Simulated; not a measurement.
# MnPd: one cell under several functionals

How much do pressure and electronic structure of MnPd hang on the functional? The cell is held and solved under LDA, PBEsol, PBE. Some runs scale the volume too.

Computed with an electronic-structure code (DFT, scalar-relativistic, functionals as named in each step, unless a step's input says otherwise).

1 further run of the same task is left out (it didn't finish).

## 1. The structure to begin with

The structure is tetragonal, space group P4/mmm (No. 123). Conventional cell: a = 3.001 Å, b = 3.001 Å, c = 3.343 Å, α = 90.00°, β = 90.00°, γ = 90.00°. Around Mn (site symmetry 4/mmm) lie 8 Pd at 2.70 Å and 4 Mn at 3.00 Å. Pd (site symmetry 4/mmm) has 8 Mn at 2.70 Å and 4 Pd at 3.00 Å as nearest neighbours.

As a file:

```cif
data_structure
_symmetry_space_group_name_H-M 'P4/mmm'
_symmetry_Int_Tables_number 123
_cell_length_a 3.0011
_cell_length_b 3.0011
_cell_length_c 3.3435
_cell_angle_alpha 90.000
_cell_angle_beta 90.000
_cell_angle_gamma 90.000
_cell_volume 30.11
loop_
_atom_site_label
_atom_site_type_symbol
_atom_site_symmetry_multiplicity
_atom_site_Wyckoff_symbol
_atom_site_fract_x
_atom_site_fract_y
_atom_site_fract_z
_atom_site_occupancy
Mn1 Mn 1 a 0.00000 0.00000 0.00000 1
Pd1 Pd 1 d 0.50000 0.50000 0.50000 1
```

The file gives the conventional cell by its symmetry; the runs use the cell typed in the input.

Atoms are numbered in the order of the input: Mn1, Pd2.

## 2. LDA, LAPW

The input, input.yaml:

```yaml
crystal:
  lattice:
    - [3.0010722093, 0.0, 0.0]
    - [0.0, 3.0010722093, 0.0]
    - [0.0, 0.0, 3.34347711]
  atoms:
    - { symbol: Mn, position: [0.0, 0.0, 0.0], spin: 4.0 }
    - { symbol: Pd, position: [0.5, 0.5, 0.5] }
magnetization:
  spin_polarized: true
kpoints:
  mp_grid: { grid: [14, 14, 12] }
  band_path:
    path:
      - [0.0, 0.0, 0.0]
      - [0.0, 0.5, 0.0]
      - [0.5, 0.5, 0.0]
      - [0.0, 0.0, 0.0]
      - [0.0, 0.0, 0.5]
      - [0.0, 0.5, 0.5]
      - [0.5, 0.5, 0.5]
      - [0.0, 0.0, 0.5]
      - [0.0, 0.5, 0.0]
    npoints: 5
scf:
  occupations: { method: fermi_dirac, width: 0.03 }
hamiltonian:
  xc: lda
  pseudopotentials: { kind: all_electron, lapw: { basis_error: 0.0005 } }
output:
  forces: true
  stress: true
  eigenvalues: true
```

The log of the run (excerpt; [...] marks lines left out):

```text
LAPW: plane waves up to 8.630 Å⁻¹, error target 5.0e-4 eV per atom; small_component_spin mean_spin; Mn in spheres of 1.321 Å, 15 of its electrons in bands, Dirac shells []; Pd in spheres of 1.381 Å, 28 of its electrons in bands, Dirac shells []
[...]
Pseudopotentials: kind: all_electron
Pseudopotential: Mn, LAPW, valence charge 15, Koelling and Harmon's equation, gaussian nucleus
Pseudopotential: Pd, LAPW, valence charge 28, Koelling and Harmon's equation, gaussian nucleus
Functional definition: SPW92
[...]
Crystal: 2 atoms, lattice volume = 30.113 Å³
Basis set: ecut = 283.7611327656078 eV, 321 PW (Γ), exchange–correlation at level 2
[...]
Absolute magnetization: 4.4365 μB (∫|ρ↑−ρ↓|)
Spin contamination: 0.0677 ħ² per cell (⟨S²⟩ above its minimum at these occupations)
Per-site moments (μB) at R_I (Å): [(3.9366103195844833, 1.3209492580674616), (0.3818507096588455, 1.3805182656119754)]
Free energy (F): -168648.956447 eV
[...]
E sigma→0 (E₀):  -168648.955167 eV
Entropy (-TS):   -0.002560 eV (-1.280 meV/atom)
Fermi energy:    17.803968 eV
[...]
--- Forces (eV/Å), atoms counted from 1 ---
  atom   1  Mn     0.00000000     0.00000000     0.00000000
  atom   2  Pd    -0.00000000    -0.00000000    -0.00000000
[...]
--- Stress (GPa, compression-positive) ---
      -11.812476      -0.000000      -0.000000
       -0.000000     -11.812476      -0.000000
       -0.000000      -0.000000     -11.536784
  P = ⅓ Tr σ = -11.7206 GPa (-117.206 kbar)
--- Band table (eV; the first three rows and the last of 504) ---
[...]
```

It took 3.3 min on 1 thread, shared host.

This run gives: pressure -11.72 GPa; no gap; spin moments Mn1 3.94, Pd2 0.38 μB.

## 3. LDA, PAW

input.yaml, as its differences from that of step 2:

```diff
@@ -28,3 +28,3 @@
   xc: lda
-  pseudopotentials: { kind: all_electron, lapw: { basis_error: 0.0005 } }
+  pseudopotentials: { kind: paw }
 output:
@@ -33 +33,2 @@
   eigenvalues: true
+  efg: { contact_densities: true }
```

The log of the run:

```text
Pd: output.efg is read without spin–orbit coupling, which moves field gradients at and beside such atoms by some per cent and up to a factor of two; PAW files take it under magnetization.noncollinear and magnetization.spin_orbit
Engine: dft
Pseudopotentials: kind: paw
Pseudopotential: Mn, paw, valence charge 15, recommended cutoff 420 eV (normal)
Pseudopotential: Pd, paw, valence charge 18, recommended cutoff 420 eV (normal)
[... 1 set-up line as earlier in the session ...]
  exchange = slater_x
  correlation = pw_c
Crystal: 2 atoms, lattice volume = 30.113 Å³
Basis set: ecut = 420 eV, 587 PW (Γ)
Bands: 23, of which v1, the nominal top of the filled ones, is band 17 counted from 1 (16 counted from 0)
Symmetry: 16 space group operations
Space group: P4/mmm (ITA 123), of the structure as read, at distance tolerance 3.1e-5 Å
Magnetic group: BNS 123.339 (UNI 999), of the structure as read, at distance tolerance 3.1e-5 Å
k-points: 252 of 2352
Non-local potential: Mn, projectors of the file, l = 0: 3, l = 1: 2, l = 2: 3, l = 3: 1
Non-local potential: Pd, projectors of the file, l = 0: 2, l = 1: 2, l = 2: 2, l = 3: 1
PAW form: soft (Blöchl's): semilocal exchange-correlation on the pseudo side does not see the compensation charge
PAW frozen core: Mn, regenerated for the run's functional, and the local potential with it (the file was generated under x = pbe(κ = 0.804, μ = 0.2195149727645171), c = pbe(β = 0.06672455060314922))
PAW frozen core: Pd, regenerated for the run's functional, and the local potential with it (the file was generated under x = pbe(κ = 0.804, μ = 0.2195149727645171), c = pbe(β = 0.06672455060314922))
PAW one-centre angular grid: Mn, 590 points (default); XC on 64 Gauss nodes
PAW one-centre angular grid: Pd, 590 points (default); XC on 64 Gauss nodes
Initial density: superposition of atomic densities (chi_scale 0.1, normalization cell)
Starting moments: Σ|m| = 4 μB on 1 of 2 sites
Initial wavefunctions: pseudopotential atomic-orbital guess
Functional: x = slater, c = lda
SCF iter   1: F=—  HF=-10687.815100 eV  |F-HF|=—  |Δ(HF+E_count)|=         —  Δρ=1.44e-1 (↑9.30e-2 ↓1.44e-1)  dr2=2.40e1  dr2_m=2.33e-1  M=3.912 μB ∫|m|=3.925 μB  β_m=0.30  ethr=3.10e-3  ⟨swp⟩=5.1  Hψ=43944  notcnv=0
Mixer restart at iter 1: flushing history
preconditioner: auto → none  [metal: Δε(μ)=0.001 eV  Ē_g=8.007 eV  σ=0.030 eV  W_gap=0.01  n_scr=6 (ndim 8)  ℏωp=27.9 eV  f_vac=0.000  D(μ)=2.97/eV (n_scr^D=32)  sad-step TF]
SCF iter   2: F=—  HF=-10685.908894 eV  |F-HF|=—  |Δ(HF+E_count)|=    1.91e0  Δρ=5.54e-2 (↑2.79e-2 ↓5.54e-2)  dr2=2.57e0  dr2_m=1.32e-1  M=4.367 μB ∫|m|=4.386 μB  β_m=0.36  ethr=3.10e-3  ⟨swp⟩=2.9  Hψ=26232  notcnv=0  defer=516
SCF iter   3: F=—  HF=-10685.586051 eV  |F-HF|=—  |Δ(HF+E_count)|=   3.23e-1  Δρ=2.27e-2 (↑2.27e-2 ↓1.71e-2)  dr2=1.04e-1  dr2_m=6.55e-2  M=4.400 μB ∫|m|=4.426 μB  β_m=0.50  ethr=3.10e-3  ⟨swp⟩=2.2  Hψ=20262  notcnv=0  defer=606
SCF iter   4: F=—  HF=-10685.589640 eV  |F-HF|=—  |Δ(HF+E_count)|=         —  Δρ=1.11e-2 (↑9.30e-3 ↓1.11e-2)  dr2=8.02e-2  dr2_m=3.64e-3  M=4.390 μB ∫|m|=4.420 μB  β_m=0.50  ethr=3.15e-4  ⟨swp⟩=2.7  Hψ=24184  notcnv=0  defer=612
Mixer restart at iter 4: flushing history
SCF iter   5: F=—  HF=-10685.595457 eV  |F-HF|=—  |Δ(HF+E_count)|=   5.82e-3  Δρ=1.52e-2 (↑1.52e-2 ↓3.85e-3)  dr2=7.87e-2  dr2_m=1.37e-2  M=4.410 μB ∫|m|=4.443 μB  β_m=0.39  ethr=2.43e-4  ⟨swp⟩=3.0  Hψ=25881  notcnv=0  defer=615
SCF iter   6: F=—  HF=-10685.576802 eV  |F-HF|=—  |Δ(HF+E_count)|=   1.87e-2  Δρ=3.81e-3 (↑3.58e-3 ↓3.81e-3)  dr2=2.08e-3  dr2_m=3.02e-3  M=4.402 μB ∫|m|=4.435 μB  β_m=0.60  ethr=2.39e-4  ⟨swp⟩=3.0  Hψ=19236  notcnv=0  defer=615
SCF iter   7: F=—  HF=-10685.582242 eV  |F-HF|=—  |Δ(HF+E_count)|=   5.44e-3  Δρ=1.65e-3 (↑1.50e-3 ↓1.65e-3)  dr2=1.19e-3  dr2_m=4.43e-4  M=4.403 μB ∫|m|=4.437 μB  β_m=0.61  ethr=6.32e-6  ⟨swp⟩=2.0  Hψ=23526  notcnv=0  defer=616
SCF iter   8: F=—  HF=-10685.582651 eV  |F-HF|=—  |Δ(HF+E_count)|=   4.09e-4  Δρ=5.38e-4 (↑2.41e-4 ↓5.38e-4)  dr2=1.74e-4  dr2_m=1.87e-5  M=4.403 μB ∫|m|=4.437 μB  β_m=0.68  ethr=3.60e-6  ⟨swp⟩=2.1  Hψ=16156  notcnv=0  defer=616
SCF iter   9: F=—  HF=-10685.582676 eV  |F-HF|=—  |Δ(HF+E_count)|=   2.44e-5  Δρ=1.63e-4 (↑9.30e-5 ↓1.63e-4)  dr2=1.09e-5  dr2_m=3.10e-6  M=4.403 μB ∫|m|=4.437 μB  β_m=0.76  ethr=5.27e-7  ⟨swp⟩=2.0  Hψ=14999  notcnv=0  defer=616
SCF iter  10: F=—  HF=-10685.582680 eV  |F-HF|=—  |Δ(HF+E_count)|=   4.26e-6  Δρ=3.68e-5 (↑3.68e-5 ↓9.46e-6)  dr2=6.85e-7  dr2_m=5.48e-8  M=4.403 μB ∫|m|=4.437 μB  β_m=0.87  ethr=3.29e-8  ⟨swp⟩=2.0  Hψ=15748  notcnv=0  defer=616
SCF iter  11: F=—  HF=-10685.582680 eV  |F-HF|=—  |Δ(HF+E_count)|=   6.83e-8  Δρ=3.27e-6 (↑2.83e-6 ↓3.27e-6)  dr2=5.64e-9  dr2_m=1.53e-9  M=4.403 μB ∫|m|=4.437 μB  β_m=0.73  ethr=2.08e-9  ⟨swp⟩=1.8  Hψ=13566  notcnv=0  defer=616
SCF iter  12: F=-10685.582680 eV  HF=-10685.582680 eV  |F-HF|=1.25e-8  |Δ(HF+E_count)|=  1.07e-10  Δρ=3.81e-6 (↑1.75e-6 ↓3.81e-6)  dr2=1.36e-8  dr2_m=3.78e-10  M=4.403 μB ∫|m|=4.437 μB  ethr=1.71e-11  ⟨swp⟩=5.3  Hψ=41133  notcnv=0
SCF 1 converged in 12 iterations: F = -10685.582680 eV  dr2 = 1.36e-8
the search or the solves at the SCF's close seem to have found levels that the self-consistency loop had missed (the run counts 1). By its estimate they hold under 1e-12 electrons; where the run keeps them, the occupations were computed again with them
NSCF: frozen V_eff on 41 k-points
SCF converged after 12 iterations
Magnetization: 4.4026 μB (18.7013 up, 14.2987 down)
Absolute magnetization: 4.4368 μB (∫|ρ↑−ρ↓|, with the PAW one-centre terms)
Spin contamination: 0.0679 ħ² per cell (⟨S²⟩ above its minimum at these occupations)
Per-site moments (μB) at R_I (Å): [(3.8624453356214614, 1.1143553701229567), (0.3740986111498982, 1.1143553701229567)]
Free energy (F): -10685.582680 eV
Harris-Foulkes:  -10685.582680 eV  (|F-HF|=1.25e-8)
Internal energy: -10685.580130 eV  (E = F + TS)
E sigma→0 (E₀):  -10685.581405 eV
Entropy (-TS):   -0.002550 eV (-1.275 meV/atom)
Fermi energy:    16.853775 eV
--- Per-component energies (eV) ---
  E_band       = -408.279843
  E_kinetic    = 813.574837
  E_local      = -3735.772695  (includes V_loc(G=0)·N_el)
  E_nonlocal   = 474.531532
  E_hartree    = 1514.592937
  E_xc         = -278.730409
  E_vxc        = -354.224584  (∫ρ·V_xc dr)
  E_paw        = -4868.599054  (= ΣΔE_a)
  E_vpaw       = -635.574304  (= ΣTr[D̂ρ^β])
  E_aug_tail   = 0.000220  (compensation charges beyond the density's cutoff)
  E_ewald      = -4606.242185
  E_core_change = 1.064687  (= ΣΔE_core)
  E_smearing   = -0.002550  (= −TS)
  E_closure    = 0.000000  (closes the sum)
  Σ components = -10685.582680   (vs F -10685.582680, Δ=0.00e0)
--- Forces (eV/Å), atoms counted from 1 ---
  atom   1  Mn    -0.00000000     0.00000000     0.00000000
  atom   2  Pd     0.00000000    -0.00000000    -0.00000000
  max |Σ_I F_I| component: 7.91e-29 eV/Å
--- Stress (GPa, compression-positive) ---
      -11.784344      -0.000000      -0.000000
       -0.000000     -11.784344      -0.000000
       -0.000000      -0.000000     -11.518004
  P = ⅓ Tr σ = -11.6956 GPa (-116.956 kbar)
--- PAW observables at the nuclei: V_zz in 10²¹ V/m², potentials from the cell's mean, atoms counted from 1 ---
  atom   1  Mn V_zz =    -0.582717   η = 0.0000   by run symmetry: allowed
            electrostatic potential = -3036.430368 V   contact ρ = 87279.060285 e/Å³   contact ρ_s (e/Å³): all electrons -2.854281, valence +5.506180
  atom   2  Pd V_zz =    +1.156305   η = 0.0000   by run symmetry: allowed
            electrostatic potential = -7251.608131 V   contact ρ = 862110.945932 e/Å³   contact ρ_s (e/Å³): all electrons -5.767613, valence -4.800115
--- Band table (eV; the first three rows and the last of 504) ---
  k-point 0 ↑: bands = ["-67.8474", "-63.5595", "-33.6323", "-33.5984", "-33.5984", "-32.6233", "-32.6212", "-32.6212", "8.7872", "11.4677", "11.5511", "13.5097", "13.5097", "14.0644", "14.7984", "15.3884", "16.0141", "16.1842", "16.1842", "22.2681", "25.5354", "25.5354", "29.3342"]
  k-point 1 ↑: bands = ["-67.8473", "-63.5595", "-33.6327", "-33.5977", "-33.5977", "-32.6256", "-32.6219", "-32.6219", "8.8957", "11.5170", "11.5947", "13.5246", "13.5246", "14.0938", "14.7405", "15.3824", "15.9786", "16.0884", "16.0884", "21.6757", "25.7551", "25.7551", "29.9970"]
  k-point 2 ↑: bands = ["-67.8471", "-63.5594", "-33.6339", "-33.5956", "-33.5956", "-32.6319", "-32.6237", "-32.6237", "9.2146", "11.6532", "11.7225", "13.5711", "13.5711", "14.1805", "14.5737", "15.3637", "15.8317", "15.8317", "15.8756", "20.3521", "26.3811", "26.3811", "31.3448"]
  k-point 251 ↓: bands = ["-67.5312", "-59.4976", "-33.3585", "-33.3585", "-33.3198", "-28.7447", "-28.7447", "-28.7012", "12.4941", "12.7889", "12.7889", "15.4014", "15.7772", "15.8794", "16.0893", "16.0893", "18.9876", "19.3349", "25.0069", "25.0069", "25.0631", "25.0631", "25.1285"]
```

Wall time 30 s (1 thread, shared host).

Read from it: pressure -11.70 GPa; no gap; spin moments Mn1 3.86, Pd2 0.37 μB; Vzz Mn1 -0.58 (η = 0.00), Pd2 1.16 (η = 0.00) (10²¹ V/m²).

## 4. PBEsol, LAPW

input.yaml, as its differences from that of step 3:

```diff
@@ -27,4 +27,4 @@
 hamiltonian:
-  xc: lda
-  pseudopotentials: { kind: paw }
+  xc: pbesol
+  pseudopotentials: { kind: all_electron, lapw: { basis_error: 0.0005 } }
 output:
@@ -33,2 +33 @@
   eigenvalues: true
-  efg: { contact_densities: true }
```

The log of the run:

```text
LAPW: plane waves up to 8.631 Å⁻¹, error target 5.0e-4 eV per atom; small_component_spin mean_spin; Mn in spheres of 1.321 Å, 15 of its electrons in bands, Dirac shells []; Pd in spheres of 1.381 Å, 28 of its electrons in bands, Dirac shells []
[... 4 set-up lines as earlier in the session ...]
Functional definition: PBEsol
  exchange = pbesol_x
  correlation = pbesol_c
Crystal: 2 atoms, lattice volume = 30.113 Å³
Basis set: ecut = 283.7966876660854 eV, 321 PW (Γ), exchange–correlation at level 2
Bands: 29, of which v1, the nominal top of the filled ones, is band 22 counted from 1 (21 counted from 0)
[... 2 set-up lines as earlier in the session ...]
Magnetic group: BNS 123.339 (UNI 999), of the structure as read, at distance tolerance 3.1e-5 Å
k-points: 252 of 2352
Non-local potential: Mn, projectors of the file, none
Non-local potential: Pd, projectors of the file, none
[... 1 set-up line as earlier in the session ...]
Starting moments: Σ|m| = 4 μB on 1 of 2 sites
Initial wavefunctions: plane waves of lowest kinetic energy (no species holds an atomic orbital)
Functional: x = pbesol(κ = 0.804, μ = 0.12345679012345678), c = pbesol(β = 0.046)
iter 1 solved again at ethr=1.91e-2 eV; its pass at ethr=1.00e-1 eV (dr2=8.23e0 eV) is discarded
SCF iter   1: F=—  HF=-168742.055520 eV  |F-HF|=—  |Δ(HF+E_count)|=         —  Δρ=7.95e-2 (↑4.77e-2 ↓7.95e-2)  dr2=8.24e0  dr2_m=7.62e-2  M=3.851 μB ∫|m|=3.872 μB  β_m=0.30  ethr=1.91e-2  ⟨swp⟩=2.0  Hψ=93373  notcnv=0
Mixer restart at iter 1: flushing history
preconditioner: auto → Kerker (q_TF=auto, 2.895 Å⁻¹)  [metal: Δε(μ)=0.001 eV  Ē_g=9.031 eV  σ=0.030 eV  W_gap=0.01  n_scr=14 (ndim 8)  ℏωp=27.9 eV  f_vac=0.000  D(μ)=3.52/eV (n_scr^D=48)]
spin=Collinear: Kerker preconditioning applied to the charge; magnetization (m = ρ↑ − ρ↓) channel mixes plain (no charge-response kernel on spin).
iter 2 solved again at ethr=1.00e-3 eV; its pass at ethr=1.91e-2 eV (dr2=4.30e-1 eV) is discarded
SCF iter   2: F=—  HF=-168739.535303 eV  |F-HF|=—  |Δ(HF+E_count)|=    2.52e0  Δρ=2.39e-2 (↑1.16e-2 ↓2.39e-2)  dr2=4.30e-1  dr2_m=3.45e-2  M=4.394 μB ∫|m|=4.416 μB  β_m=0.26  ethr=1.00e-3  ⟨swp⟩=2.0  Hψ=73524  notcnv=0
SCF iter   3: F=—  HF=-168738.753534 eV  |F-HF|=—  |Δ(HF+E_count)|=   7.82e-1  Δρ=1.24e-2 (↑8.90e-3 ↓1.24e-2)  dr2=5.05e-2  dr2_m=2.18e-2  M=4.416 μB ∫|m|=4.449 μB  β_m=0.63  ethr=1.00e-3  ⟨swp⟩=2.1  Hψ=41423  notcnv=0
SCF iter   4: F=—  HF=-168738.686704 eV  |F-HF|=—  |Δ(HF+E_count)|=         —  Δρ=5.82e-3 (↑4.67e-3 ↓5.82e-3)  dr2=3.43e-2  dr2_m=2.92e-3  M=4.425 μB ∫|m|=4.473 μB  β_m=0.81  ethr=1.17e-4  ⟨swp⟩=2.0  Hψ=43793  notcnv=0
the basis was enlarged: its passes take 829.4 KiB over the memory plan, 2 of 2 planned eigensolver slots
SCF iter   5: F=—  HF=-168738.684487 eV  |F-HF|=—  |Δ(HF+E_count)|=         —  Δρ=2.29e-3 (↑1.66e-3 ↓2.29e-3)  dr2=4.67e-3  dr2_m=1.56e-4  M=4.424 μB ∫|m|=4.482 μB  β_m=0.81  ethr=7.98e-5  ⟨swp⟩=2.0  Hψ=42765  notcnv=0
Mixer restart at iter 5: flushing history
SCF iter   6: F=—  HF=-168738.693052 eV  |F-HF|=—  |Δ(HF+E_count)|=   8.56e-3  Δρ=2.70e-3 (↑2.70e-3 ↓1.88e-3)  dr2=1.20e-2  dr2_m=1.32e-4  M=4.433 μB ∫|m|=4.496 μB  β_m=0.53  ethr=1.09e-5  ⟨swp⟩=2.7  Hψ=45535  notcnv=0  recentre
SCF iter   7: F=—  HF=-168738.681123 eV  |F-HF|=—  |Δ(HF+E_count)|=   1.19e-2  Δρ=1.20e-3 (↑1.07e-3 ↓1.20e-3)  dr2=1.97e-3  dr2_m=3.40e-5  M=4.426 μB ∫|m|=4.487 μB  β_m=0.75  ethr=1.09e-5  ⟨swp⟩=2.4  Hψ=42660  notcnv=0
SCF iter   8: F=—  HF=-168738.681926 eV  |F-HF|=—  |Δ(HF+E_count)|=   8.03e-4  Δρ=1.08e-3 (↑7.79e-4 ↓1.08e-3)  dr2=2.01e-3  dr2_m=7.51e-6  M=4.428 μB ∫|m|=4.491 μB  β_m=0.56  ethr=4.57e-6  ⟨swp⟩=2.0  Hψ=39770  notcnv=0
SCF iter   9: F=—  HF=-168738.681031 eV  |F-HF|=—  |Δ(HF+E_count)|=   8.96e-4  Δρ=3.81e-4 (↑3.81e-4 ↓3.70e-4)  dr2=3.30e-4  dr2_m=9.93e-7  M=4.428 μB ∫|m|=4.491 μB  β_m=0.78  ethr=4.57e-6  ⟨swp⟩=2.0  Hψ=37681  notcnv=0
SCF iter  10: F=—  HF=-168738.681008 eV  |F-HF|=—  |Δ(HF+E_count)|=   2.28e-5  Δρ=4.62e-5 (↑2.39e-5 ↓4.62e-5)  dr2=7.92e-7  dr2_m=1.24e-7  M=4.427 μB ∫|m|=4.491 μB  β_m=0.73  ethr=7.68e-7  ⟨swp⟩=2.0  Hψ=40199  notcnv=0
SCF iter  11: F=—  HF=-168738.681007 eV  |F-HF|=—  |Δ(HF+E_count)|=   6.96e-7  Δρ=2.97e-5 (↑1.95e-5 ↓2.97e-5)  dr2=5.88e-7  dr2_m=3.13e-8  M=4.428 μB ∫|m|=4.491 μB  β_m=0.86  ethr=1.84e-9  ⟨swp⟩=2.6  Hψ=40677  notcnv=0
SCF iter  12: F=—  HF=-168738.681007 eV  |F-HF|=—  |Δ(HF+E_count)|=   9.00e-8  Δρ=6.64e-6 (↑6.64e-6 ↓6.17e-6)  dr2=6.00e-8  dr2_m=2.47e-10  M=4.428 μB ∫|m|=4.491 μB  β_m=0.87  ethr=1.37e-9  ⟨swp⟩=2.0  Hψ=40198  notcnv=0
SCF iter  13: F=-168738.681007 eV  HF=-168738.681007 eV  |F-HF|=1.08e-9  |Δ(HF+E_count)|=   3.14e-9  Δρ=2.10e-6 (↑2.10e-6 ↓2.10e-6)  dr2=6.58e-9  dr2_m=2.09e-11  M=4.428 μB ∫|m|=4.491 μB  ethr=1.40e-10  ⟨swp⟩=2.0  Hψ=40198  notcnv=0
SCF 1 converged in 13 iterations: F = -168738.681007 eV  dr2 = 6.58e-9
NSCF: frozen V_eff on 41 k-points
SCF converged after 13 iterations
Magnetization: 4.4275 μB (23.7138 up, 19.2862 down)
Absolute magnetization: 4.4907 μB (∫|ρ↑−ρ↓|)
Spin contamination: 0.0796 ħ² per cell (⟨S²⟩ above its minimum at these occupations)
Per-site moments (μB) at R_I (Å): [(3.9973937513781053, 1.3205055480222134), (0.36280721877552224, 1.3809619756572236)]
Free energy (F): -168738.681007 eV
Harris-Foulkes:  -168738.681007 eV  (|F-HF|=1.08e-9)
Internal energy: -168738.678725 eV  (E = F + TS)
E sigma→0 (E₀):  -168738.679866 eV
Entropy (-TS):   -0.002282 eV (-1.141 meV/atom)
Fermi energy:    18.063417 eV
--- Per-component energies (eV) ---
  E_band       = -3442.665445
  E_kinetic    = 175107.384036
  E_xc         = -5249.365709
  E_electrostatic = -338596.697052  (all electrons and nuclei)
  E_smearing   = -0.002282  (= −TS)
  E_closure    = 0.000000  (closes the sum)
  E_atoms      = -168724.008830  (free atoms, spherical and without spin; not in F)
  Σ components = -168738.681007   (vs F -168738.681007, Δ=0.00e0)
  Basis errors (estimates in eV, not in F): energy 1.3e-4 per atom: plane waves 1.1e-4 (5.7e-5 summed), levels above the bands 2.2e-122, relativity 1.9e-8, radial functions 2.4e-5, core shells 4.9e-8; eigenvalues (radial functions only) 9.1e-7; not estimated: angular momenta, meshes, grids; target (lapw.basis_error) 5.0e-4; muffin-tin radii Mn 1.321 Å, Pd 1.381 Å
--- Forces (eV/Å), atoms counted from 1 ---
  atom   1  Mn     0.00000000     0.00000000     0.00000000
  atom   2  Pd    -0.00000000    -0.00000000    -0.00000000
  max |Σ_I F_I| component: 9.27e-30 eV/Å
--- Stress (GPa, compression-positive) ---
       -6.120871      -0.000000      -0.000000
       -0.000000      -6.120871      -0.000000
       -0.000000      -0.000000      -5.957121
  P = ⅓ Tr σ = -6.0663 GPa (-60.663 kbar)
--- Band table (eV; the first three rows and the last of 504) ---
  k-point 0 ↑: bands = ["-307.0422", "-307.0415", "-307.0304", "-307.0304", "-307.0114", "-66.7556", "-62.9236", "-32.5103", "-32.4793", "-32.4793", "-31.7522", "-31.7522", "-31.7471", "9.9444", "12.5952", "12.6771", "14.6509", "14.6509", "15.2008", "15.8747", "16.4712", "17.1214", "17.2920", "17.2920", "23.4437", "26.7229", "26.7229", "30.4519", "33.0205"]
  k-point 1 ↑: bands = ["-307.0422", "-307.0415", "-307.0304", "-307.0304", "-307.0114", "-66.7555", "-62.9236", "-32.5103", "-32.4783", "-32.4783", "-31.7530", "-31.7530", "-31.7497", "10.0527", "12.6445", "12.7211", "14.6664", "14.6664", "15.2303", "15.8166", "16.4653", "17.0859", "17.1963", "17.1963", "22.8473", "26.9424", "26.9424", "31.1077", "32.9361"]
  k-point 2 ↑: bands = ["-307.0422", "-307.0415", "-307.0304", "-307.0304", "-307.0114", "-66.7553", "-62.9236", "-32.5105", "-32.4756", "-32.4756", "-31.7569", "-31.7555", "-31.7555", "10.3713", "12.7807", "12.8504", "14.7146", "14.7146", "15.3173", "15.6489", "16.4470", "16.9394", "16.9394", "16.9827", "21.5171", "27.5681", "27.5681", "32.4279", "32.7195"]
  k-point 251 ↓: bands = ["-306.9623", "-306.9623", "-306.9519", "-306.9507", "-306.9486", "-66.4255", "-58.6906", "-32.2205", "-32.2205", "-32.1801", "-27.6735", "-27.6735", "-27.6280", "13.6260", "13.9257", "13.9257", "16.5859", "17.0026", "17.0768", "17.3300", "17.3300", "20.3859", "20.7247", "26.1327", "26.1327", "26.2142", "26.2142", "26.4026", "26.6510"]
```

Wall time 3.3 min (1 thread, shared host).

In short: pressure -6.07 GPa; no gap; spin moments Mn1 4.00, Pd2 0.36 μB.

[end of part 1 of 4]
